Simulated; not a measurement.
**NbIr: frozen-core PAW against all-electron methods**

```xyz
2
Lattice="2.8782 0.0000 0.0000 0.0000 2.8782 0.0000 0.0000 0.0000 3.8742" Properties=species:S:1:pos:R:3 pbc="T T T"
Nb    1.4391    1.4391    1.9371
Ir    0.0000    0.0000    0.0000
```

Atoms are numbered in the order listed.

The cell is the one relaxed in the Materials Project (mp-1359), not relaxed further here; entries there can be hypothetical.

No spin–orbit coupling, which matters for the heavy atoms here.

Levels of theory: DFT, r2SCAN, PAW with the program's default frozen-core files, scalar-relativistic; DFT, r2SCAN, all-electron LAPW, scalar-relativistic.

For PAW: a Γ-centred 14×14×11 k mesh, Fermi–Dirac smearing of 0.05 eV, cutoff 500 eV, no spin polarisation; the PAW files were made with PBE, and the program remakes their frozen cores for this functional. LAPW targets a basis error of 0.25 meV/atom. The runs share mesh, smearing and spin set-up. Plane-wave (PAW) pressures include the program's estimate of the Pulay term.

Stress and pressure are positive in compression.

Levels count from the Fermi level.

```
                      quantity     PAW    LAPW
                pressure (GPa)   -3.41   -3.36
               stress xx (GPa)   -3.86   -3.82
               stress zz (GPa)   -2.50   -2.45
highest filled level at R (eV)  -0.378  -0.377
  lowest empty level at R (eV)   0.414   0.409
highest filled level at Γ (eV)  -0.437  -0.436
  lowest empty level at Γ (eV)   1.612   1.613
highest filled level at X (eV)  -1.144  -1.142
  lowest empty level at X (eV)   1.279   1.280
```

PAW's pressure differs from the LAPW value by -0.05 GPa.

Timing: of two timed runs behind this (inputs of 2 atoms), the shorter needed 18 s of wall time and the longer 1.8 min, on one thread of Arm Neoverse V2. Launch command: `dft run input.yaml --threads 1 --pin off --max-ram 2048MiB --backend cpu --events-out ev --progress --plain --runs-dir out`. The hosts were shared with other jobs. The program was a development build.
